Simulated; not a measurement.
## A series in volume scale on YAu

Results calculated with an electronic-structure code, not measured. Periodic Kohn-Sham DFT of a crystal at fixed atoms, scaled to volume_scale times the given cell; pressure positive in compression, energy less spherical unpolarised free atoms, largest_vzz the field gradient of largest size among the nuclei.

The cell before it is scaled or strained (space group Pm-3m, No. 221):
```
cell vectors (Å)
   3.5590     0.0000     0.0000
   0.0000     3.5590     0.0000
   0.0000     0.0000     3.5590
atoms (fractions of the cell vectors)
Y   0.50000  0.50000  0.50000
Au  0.00000  0.00000  0.00000
```

Settings of every row: method frozen-core PAW; functional PBE; relativity scalar; k mesh 10x10x10; filling fermi-dirac; smearing width 0.05 eV; wave cutoff 420 eV; paw set soft_2.

Atom start moment: 0 on all atoms.

Limits: no spin-orbit coupling on heavy atoms.

```
row  volume scale  V (Å³/atom)  pressure (GPa)
  1        0.9405       21.199          10.988
  2          0.97       21.864           7.152
  3             1        22.54               ?
  4          1.03       23.216            0.96
  5          1.06       23.892          -1.476
```

Question: what pressure should row 3 give?

Worked fit of pressure. Take u = (V_r/V)^(2/3) − 1 with V_r = 22.54 Å³ an atom, which is twice the finite (Eulerian) strain; such expansions in the strain, on which the Birch-Murnaghan equation of state is built, carry the rest volume and the bulk modulus. The shown rows have u = 0.04174, 0.02051, -0.01951, -0.03809. Least squares give pressure = 3.8124 + 154.556 × u + 414.47 × u² GPa; a straight line predicts inner rows, each left out in turn, worse (root mean square 0.38 against 0.013 GPa). The rows lie off it by 0.002, -0.005, 0.005, -0.003 (root mean square 0.004 GPa). The pressure vanishes at u = -0.0266, or V = 23.47 Å³ an atom, and there the bulk modulus at fixed shape and fractions is B = −V dP/dV = (2/3)(1 + u) dP/du = 86 GPa. The withheld row has u = 0, so the fit gives 3.8124 + 154.556 × (0) + 414.47 × (0)² = 3.812 GPa.

The calculation gave 3.813 GPa. The fit lies 0.001 GPa (0.008 % of the column's range) below it, one unit of the last digit.

Timing: 5 timed runs behind this (inputs of 2 atoms) took 3.9 to 11 s of wall time each (median 5.2 s), on one thread (processor not recorded). Launch command: `dft run input.yaml --threads 1 --pin off --max-ram 2048MiB --backend cpu --events-out ev --progress --plain --runs-dir out`. The program was a development build.
